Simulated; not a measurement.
A crystal relaxed with r2SCAN in a PAW code has space group C2/c (No. 15) and a = 12.012 Å, b = 8.022 Å, c = 7.947 Å, β = 127.0°.

```tsv
atom	site	x	y	z
Sr	4e	0.5000	0.8503	0.2500
I	8f	0.3159	0.5307	0.7917
Xx	8f	0.0877	0.8400	0.5800
Xx	8f	0.8179	0.8889	0.5085
Xx	8f	0.8615	0.5464	0.3596
```

r2SCAN gives an indirect gap of 3.96 eV, from Y₂–Γ (0.50 of the way from Y₂) to V₂; the least direct gap is 4.02 eV at V₂. HSE06 gives an indirect gap of 4.84 eV, from Γ to V₂; the least direct gap is 4.93 eV at V₂. With PBE0 the valence top lies at Γ and the conduction bottom at V₂, 5.58 eV higher; the smallest vertical gap, at V₂, is 5.68 eV. Meshes: r2SCAN 4×4×4, HSE06 2×2×2, PBE0 2×2×2. r2SCAN's ε∞ is 3.5, 3.0 and 3.8 along x, y and z.

Question: Which element is Xx?
A. O
B. Te
C. Se
D. S

Answer: A. Xx is O: SrO6I2 (C2/c) from a database structure. Sr has 10 O at 2.62–3.07 Å; I has 3 O at 1.81–1.83 Å; O has 1 I at 1.82 Å and 1 Sr at 2.64 Å; O has 1 I at 1.83 Å and 2 Sr at 2.66–3.07 Å; O has 1 I at 1.81 Å and 2 Sr at 2.62–2.78 Å.

Spin-unpolarised throughout; all numbers are computed.

No spin-orbit coupling is included; it can move band edges with weight on the heavy atoms by tenths of an eV.

Where an edge lies off the special points, it is a point of the mesh or the k point where a search put PBE's edge or least direct gap, reused for the other functionals, whose own edges may lie a little apart.

The meshes of the hybrids are coarse, so their gaps aren't converged to the digits shown.

For a response run the program warns that the ground state's bands aren't all converged, so ε∞ carries an extra error.

Cost: 7 timed runs behind this (inputs of 18 atoms) needed 7.1 s to 1.8 min of wall time each (median 56 s), on one NVIDIA H100 GPU, with 4 threads of AMD EPYC 7R13 (Zen 3). For example: PBE band structure, 7.1 s; r2SCAN single point, 8.5 s; HSE06 single point, 55 s; PBE0 single point, 56 s; r2SCAN relaxation, 58 s; PBE relaxation, 61 s. Each time covers all that its run computed. The hosts were shared, and the program was a development build.
